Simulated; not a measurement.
## Gradients around a point defect in GaAs with Ti replacing Ga

Defect: Ti replacing Ga, cell charge +1, 54 atoms; a supercell of GaAs (zinc blende type, F-43m) built from a structure deposited in the COD, with the ions relaxed around the defect (PBE).

```cif
data_TiGa26As27
_symmetry_space_group_name_H-M 'F-43m'
_symmetry_Int_Tables_number 216
_cell_length_a 16.9611
_cell_length_b 16.9611
_cell_length_c 16.9611
_cell_angle_alpha 90.000
_cell_angle_beta 90.000
_cell_angle_gamma 90.000
loop_
_atom_site_label
_atom_site_type_symbol
_atom_site_symmetry_multiplicity
_atom_site_Wyckoff_symbol
_atom_site_fract_x
_atom_site_fract_y
_atom_site_fract_z
Ti Ti 4 a 0.0000 0.0000 0.0000
Ga2 Ga 48 h 0.1677 0.0013 0.1677
Ga5 Ga 16 e 0.3337 0.8337 0.1663
Ga9 Ga 16 e 0.6669 0.6669 0.3331
Ga15 Ga 24 f 0.5000 0.6662 0.5000
As28 As 16 e 0.0839 0.9161 0.0839
As29 As 24 g 0.2500 0.9161 0.2500
As33 As 48 h 0.5832 0.7495 0.4168
As41 As 16 e 0.4168 0.5832 0.4168
As54 As 4 c 0.7500 0.2500 0.7500
```

One atom of each set is listed; the run and its k-mesh use a cell of 54 atoms with edges of 11.99, 11.99, 11.99 Å.

Method: Kohn–Sham DFT, PBE, plane waves and PAW, scalar-relativistic, 420 eV cutoff, Γ-centred 2×2×2 k-points, Fermi–Dirac smearing 0.01 eV, cell charge +1.

V_zz is the principal component of the electric field gradient with the largest magnitude, η = (V_xx − V_yy)/V_zz and C_Q = eQV_zz/h.

Moments used: Q(47Ti) = 302.0 mb; Q(75As) = 311.0 mb; Q(69Ga) = 171.0 mb.

**Question.** List the sites by distance from the defect with their parameters.

**Answer.** The run is not spin-polarised.

```
site  atoms alike  distance (Å)  V_zz (10²¹ V/m²)     η  C_Q (MHz)
  Ti            1          0.00              0.00     –          0
As28            4          2.46            -10.13  0.00      -76.2
 Ga2           12          4.02              2.52  0.16       10.4
As33           12          4.69             -0.68  0.52      -5.12
Ga15            6          5.66             -0.29  0.85      -1.18
As29            6          6.16              2.03  0.35       15.2
 Ga5            4          6.92             -0.48  0.00      -2.00
As41            4          7.35              0.20  0.00       1.50
```

The nearest sites are listed, then the nearest (where missing) and the farthest of each element: 8 of 10 sites, with |V_zz| up to 0.36 on the others.

In the pure host every site is cubic and has no gradient, so all of these come from the defect and its images.

The impurity has 4 As at 2.46 Å.

The defect repeats with the cell of 54 atoms, so it feels its images. As29, Ga5 and As41 lie about as near to a second image as to the first, so V_zz and η there (zeros too) aren't those beside a lone defect. The relaxation keeps the site symmetry -43m of the start, so the impurity can't leave its site; a start off the site could end lower. A uniform background compensates the cell's charge. With a gap of 0.5 eV on this mesh, small gradients can still move by 0.1 × 10²¹ V/m² or more as the k-mesh gets denser.

A run of the calculation behind this (54 atoms in its input) took 3.4 min of wall time on 4 threads of Arm Neoverse V1, with a peak memory of 5.9 GiB. Command: `dft run input.yaml --threads 4 --pin off --max-ram 8192MiB --backend cpu --events-out ev --progress --plain --runs-dir out`. The machine was shared, and the program was a development build.
